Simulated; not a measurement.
CaF$_{2}$ under strains and displacements

Method: DFT PBEsol, scalar-relativistic, plane waves, PAW.

Settings: cutoff 420 eV, Γ-centred mesh 6×6×8 on the computed 3-atom cell, Gaussian smearing of 0.02 eV; no spin polarisation.

Reference cell:

```
CELL_PARAMETERS angstrom
3.74957 0.00000 0.00000
0.00000 3.74957 0.00000
0.00000 0.00000 3.02289
ATOMIC_POSITIONS crystal
Ca 0.00000 0.00000 0.50000
F 0.00000 0.50000 0.00000
F 0.50000 0.00000 0.00000
```

Each variant moves atoms of this cell by the vectors given, if any (Å), and then applies a symmetric strain (tensor components, Cartesian axes). The reference cell isn't relaxed at this level. Energies are per atom at zero smearing, counted from the lowest variant. Pressure is positive in compression.

1. strain (xx yy zz yz xz xy, %) -5.21 -5.21 3.79 0.00 0.00 0.00
2. strain (xx yy zz yz xz xy, %) -1.41 -1.41 4.59 0.00 0.00 0.00
3. strain (xx yy zz yz xz xy, %) 7.44 4.23 -3.17 0.00 0.00 0.00
4. strain (xx yy zz yz xz xy, %) -1.90 -1.67 -3.28 -0.66 -0.44 0.96; moves: Ca1 (0.003, -0.040, -0.028); F2 (0.001, 0.014, -0.046); F3 (-0.004, 0.026, 0.074)
5. strain (xx yy zz yz xz xy, %) 7.46 7.46 -1.54 0.00 0.00 0.00
6. strain (xx yy zz yz xz xy, %) -4.70 -4.70 -1.70 0.00 0.00 0.00
7. strain (xx yy zz yz xz xy, %) -4.40 -4.40 4.60 0.00 0.00 0.00

```csv
result,ΔE (meV/atom),P (GPa),largest force (eV/Å),gap on mesh (eV)
A,11.6,5.70,0.00,4.89
B,40.2,1.05,0.00,4.54
C,30.1,-5.16,0.00,4.79
D,89.0,-7.83,0.00,4.81
E,39.5,-1.03,0.00,4.55
F,127.0,-9.72,0.00,4.73
G,0.0,1.93,0.25,5.14
```

(1) Which variant gave which result?

Answers

(1) A is 6, B is 1, C is 2, D is 3, E is 7, F is 5, G is 4.

This form isn't the usual stable structure of the compound.

Cost: 7 timed runs behind this (PBEsol single point; inputs of 3 atoms) needed 3.5 to 19 s of wall time each (median 3.7 s), on one thread (processor not recorded). Launch command: `dft run input.yaml --threads 1 --pin off --max-ram 1331MiB --backend cpu --events-out ev --progress --plain --runs-dir out`. The program was a development build.
